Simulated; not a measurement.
# Sb2Os: properties at the relaxed cell

An exercise on one series of results from a longer session: the logs are not shown, and one member is left open.

Program: an electronic-structure code. Level of theory: DFT LDA, scalar-relativistic, plane waves, PAW. These are calculated values, not measurements.

### The system as given

Symmetry: Pnnm, No. 58, orthorhombic system. The conventional cell has a = 5.918 Å, b = 6.649 Å, c = 3.188 Å, α = 90.00°, β = 90.00°, γ = 90.00°. Sb (site symmetry m) is surrounded by 3 Os at 2.61 to 2.64 Å and 1 Sb at 2.86 Å. Os (site symmetry 2/m) has 6 Sb at 2.61 to 2.64 Å in its first shell of neighbours.

Coordinates:

```
CELL_PARAMETERS angstrom
5.91801 0.00000 0.00000
0.00000 6.64894 0.00000
0.00000 0.00000 3.18762
ATOMIC_POSITIONS crystal
Sb 0.18113 0.35777 0.00000
Sb 0.81887 0.64223 0.00000
Sb 0.68113 0.14223 0.50000
Sb 0.31887 0.85777 0.50000
Os 0.00000 0.00000 0.00000
Os 0.50000 0.50000 0.50000
```

It is the result of an earlier relaxation at this level (volume 20.90 Å³/atom; gap on the mesh: 0.31 eV).

Set-up of the first run:

Contents of input.yaml:

```yaml
crystal:
  lattice:
    - [5.8582282369, 0.0, 0.0]
    - [0.0, 6.5817724393, 0.0]
    - [0.0, 0.0, 3.1554209038]
  atoms:
    - { symbol: Sb, position: [0.1811254042, 0.3577749128, 0.0] }
    - { symbol: Sb, position: [0.8188745958, 0.6422250872, 0.0] }
    - { symbol: Sb, position: [0.6811254042, 0.1422250872, 0.5] }
    - { symbol: Sb, position: [0.3188745958, 0.8577749128, 0.5] }
    - { symbol: Os, position: [0.0, 0.0, 0.0] }
    - { symbol: Os, position: [0.5, 0.5, 0.5] }
basis:
  ecutwfc: 420
kpoints:
  mp_grid: { grid: [6, 6, 12] }
hamiltonian:
  xc: lda
scf:
  occupations: { method: gaussian, width: 0.02 }
output:
  forces: true
  stress: true
  eigenvalues: true
relax:
  adjacent_minimum: "off"
  f_tol: 0.01
  max_steps: 30
  cell: { stress_tol: 0.1, fix: [volume] }
```

The run is started by

```bash
> dft run input.yaml --threads 1 --pin off --max-ram 2560MiB --backend cpu --events-out ev --progress --plain --runs-dir out
```

Among the steps run: Volume × 0.97; Volume × 1.03; Point at V/V0 = 0.94; Point at V/V0 = 1.06; Volume × 0.91; The cell scaled to 1.10 of its volume; The cell scaled to 0.88 of its volume.

One of the session's tables, all rows but one given; the rest of the session is left out.

It belongs to the step «Equation of state». 

```
volume (Å³/atom)  energy above the lowest point (meV/atom)  pressure (GPa)  gap on the mesh (eV)
          18.396                                     175.9           25.43                  0.32
          19.023                                         ?               ?                     ?
          19.650                                      38.7           10.50                  0.32
          20.278                                       9.1            4.80                  0.31
          20.905                                       0.0            0.00                  0.31
          21.532                                       8.1           -4.00                  0.30
          22.159                                      30.5           -7.35                  0.28
          22.995                                      78.7          -10.96                  0.23
```

**Question.** Estimate the row for volume (Å³/atom) = 19.023.

Worked estimate for «energy above the lowest point (meV/atom)». A straight line through the neighbours (18.396, 175.9) and (19.650, 38.7) gives 175.9 + (38.7 − 175.9) × (19.023 − 18.396) / (19.650 − 18.396) = 107.3; a parabola fitted to 3 rows on both sides gives 94.3.

As computed: energy above the lowest point (meV/atom): 92.7; pressure (GPa): 17.31; gap on the mesh (eV): 0.32. In «energy above the lowest point (meV/atom)» the line misses by +14.6 and the parabola by +1.6.

Wall times with 6 atoms in the input, where recorded: LDA fixed-volume relaxation (6 runs), 51 s to 4 min each; LDA cell relaxation, 5.7 min. They ran on one thread of AMD EPYC 9R45 (Zen 5) or Arm Neoverse V2. Each time covers all that its run computed. The hosts were shared, so the times are rough. The program was a development build.
